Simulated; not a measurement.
## TiAl₃ on a mismatched substrate

The calculation used an electronic-structure code, DFT PBEsol, scalar-relativistic, plane waves, PAW. Settings: 420 eV cutoff, 14×14×14 k-mesh, Gaussian smearing of 0.10 eV, no spin polarisation.

Starting point, cell and atoms relaxed:

```xyz
4
Lattice="3.9483 0.0000 0.0000 0.0000 3.9483 0.0000 0.0000 0.0000 3.9483" Properties=species:S:1:pos:R:3 pbc="T T T"
Ti    0.0000    0.0000    0.0000
Al    1.9742    1.9742    0.0000
Al    1.9742    0.0000    1.9742
Al    0.0000    1.9742    1.9742
```

The a-b plane is strained alike in both directions, as on a substrate, while c and the atoms relax within the symmetry that the strain leaves. Stress is positive in compression; energies are free energies at the smearing used, per atom. In a metal the modulus and the response of c depend on the k mesh and the smearing, and in simple metals such as Al they can be off by tens of per cent.

```csv
strain (%),c (Å),σ in plane (GPa),ΔE (meV/atom)
-6.0,4.1400,16.62,88.02
-4.0,4.0675,10.32,37.06
-2.0,4.0071,4.70,8.75
+0.0,3.9483,0.03,0.00
+2.0,3.8941,-3.97,7.79
+4.0,3.8410,-7.29,29.87
+6.0,3.7841,-9.86,63.48
```

Get the biaxial modulus twice, from the stresses and from the energies of the innermost pair.

From stress: M = −Δσ/Δε = (4.70 − (-3.97)) / 0.040 = 217 GPa. Two in-plane directions each store σε/2, so the energy density is Mε²: M = (mean ΔE)/(V ε²) = 8.27 meV / (15.388 Å³ × 0.020²) × 0.16022 GPa Å³/meV = 215 GPa. The two agree.

How well does Mε², with M from the stresses, predict the outermost points?

74.9 meV predicted against 88.0 computed at -6.0 %; 74.9 meV predicted against 63.5 computed at +6.0 %. Compression costs more than stretching, the usual sign of bonds that stiffen as they shorten.

How does c respond, and up to what thickness can a film with 1 % or 2 % misfit stay coherent on a thick substrate?

c answers with ε_c = −0.72 ε. In an isotropic solid that ratio is 2ν/(1 − ν), so ν = r/(2 + r) = 0.26. A film of thickness h stores Mε²h per area, 21.7 mJ/m² per nm at 1 %. The Matthews–Blakeslee balance for pure edge misfit dislocations, h = b/(8πf(1 + ν)) × (ln(h/b) + 1), with b taken as the in-plane vector a = 3.95 Å, solved by iteration, gives 4.2 nm at f = 1 % and 1.4 nm at 2 %. This is an isotropic estimate in which the moduli cancel; the real Burgers vector, glide system, anisotropy and slow kinetics can shift it by a factor of a few, mostly upward.

This form isn't the usual stable structure of the compound.

Wall time of the runs with 4 atoms in the input, where recorded: PBEsol single point, 5.5 s on one thread of Intel Xeon Platinum 8259CL (Skylake/Cascade Lake); PBEsol cell relaxation (6 runs), 57 to 83 s each on one thread of Arm Neoverse V2. Launch command: `dft run input.yaml --threads 1 --pin off --max-ram 2560MiB --backend cpu --events-out ev --progress --plain --runs-dir out`. The times give a sense of scale, and aren't a controlled comparison. The hosts were shared with other jobs. The program was a development build.
